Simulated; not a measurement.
Here are 2 structures of K3As, each relaxed with r2SCAN (a PAW code). Computed values for non-magnetic cells; some structures come from databases, others from prototypes and may be hypothetical.

- BiF3 type: it is cubic, Fm-3m (No. 225); conventional cell a = 8.054 Å, 32.66 Å³ an atom. K is surrounded by 4 K at 3.49 Å and 4 As at 3.49 Å; K is surrounded by 8 K at 3.49 Å and 6 As at 4.03 Å; As is surrounded by 14 K at 3.49–4.03 Å.
- database P6_3/mmc (8 atoms): it is hexagonal, P6_3/mmc (No. 194); conventional cell a = 5.790 Å, c = 10.248 Å, 37.19 Å³ an atom. 

Q: Which is lowest in energy with r2SCAN, and by how much?

A: Among these cells the lowest with r2SCAN is database P6_3/mmc (8 atoms), 32 meV an atom below the next, BiF3 type. Other structures, not computed here, could lie lower.

Q: Does the order change among the functionals that relaxed these cells?

A: Not for the lowest cell. PBEsol, LDA, PBE agree on the lowest cell. PBEsol: BiF3 type 39, database P6_3/mmc (8 atoms) 0 meV an atom. LDA: BiF3 type 26, database P6_3/mmc (8 atoms) 0 meV an atom.

Q: What gaps does HSE06 give on these cells?

A: BiF3 type: 1.30 i (X → Γ); database P6_3/mmc (8 atoms): 0.69 i (M → Γ) (eV; d direct, i indirect).

Q: What gaps does PBE give on these cells?

A: BiF3 type: 0.67 i (X → Γ); database P6_3/mmc (8 atoms): 0.17 i (M → Γ) (eV; d direct, i indirect).

Spin-orbit coupling is left out.

The meshes of the hybrids are coarse, so their gaps aren't converged to the digits shown.

Cost: 18 timed runs behind this (inputs of 4 to 8 atoms) took 4 s to 2.9 min of wall time each (median 19 s), on 2 threads of AMD EPYC 7R13 (Zen 3) or Arm Neoverse V1, plus one NVIDIA H100 GPU for 2 of the runs. Of these: PBE band structure (2 runs), 4 to 15 s each on 2 threads; HSE06 single point (2 runs), 68 to 71 s each on 2 threads, plus one NVIDIA H100 GPU for one of the runs. Each time covers all that its run computed. The hosts were shared with other jobs. The program was a development build.
